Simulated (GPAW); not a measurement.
Runs of GPAW 26.7.0 on MnI2. The structure is trigonal, space group P-3m1 (No. 164). Conventional cell: a = 4.160 Å, b = 4.160 Å, c = 6.820 Å, α = 90.00°, β = 90.00°, γ = 120.00°. I (site symmetry 3m) has 3 Mn at 2.95 Å as nearest neighbours. Around Mn (site symmetry -3m) lie 6 I at 2.95 Å. 

| task | level | potentials or basis | k mesh | band path | band points | gap on the mesh (eV) | pressure (GPa) | moment (μB) | largest force (eV/Å) |
| --- | --- | --- | --- | --- | --- | --- | --- | --- | --- |
| band structure | LDA | the program's PAW data sets (release 1.2.1) made for this functional, pw | 5 × 5 × 3 | GMKGALHA,LM,KH | 100 | (a) | -3.8 | 5.00 | (b) |
| band structure | r2SCAN | GPAW PAW data sets (gpaw-data 1.2.1), pw | 5 × 5 × 3 | GMKGALHA,LM,KH | 100 | 2.17 | -0.3 | 5.00 | (c) |
| single point | PBEsol | PAW data sets generated in the run's folder for this functional, pw | 7 × 7 × 4 | - | - | 1.11 | -2.4 | 5.00 | 0.51 |
| band structure | PBEsol | PAW data sets generated in the run's folder for this functional, pw | 5 × 5 × 3 | GMKGALHA,LM,KH | 100 | 1.16 | -2.3 | 5.00 | 0.52 |

Alike in all rows: spin collinear, ferromagnetic start; cell as given; cutoff (eV) 600; smearing fermi-dirac 0.05 eV.

Problem. Fill in the values left out.

Solution. (a) 0.92; (b) 0.63; (c) 0.33.

Caveats: spin-orbit coupling is left out, which moves the levels of the heavy elements; the cell's inner coordinates are idealised or old, which leaves forces on the atoms; this functional lacks dispersion, which binds the layers, so the pressure and a relaxed spacing across them are unreliable (some runs); the PAW data sets were made with another functional, which shifts forces and pressure a little (some runs); an odd mesh through Γ misses points on the zone boundary, where band edges often lie (some runs).

A k mesh can miss the band edges, and the runs leave out spin-orbit coupling on I.

Wall times with 3 atoms in the input: PBEsol single point, 81 s; LDA band structure, 4.3 min; PBEsol band structure, 4.4 min; r2SCAN band structure, 13 min. They ran on one thread of Arm Neoverse V2. The times give a sense of scale, and aren't a controlled comparison. The hosts were shared with other jobs.
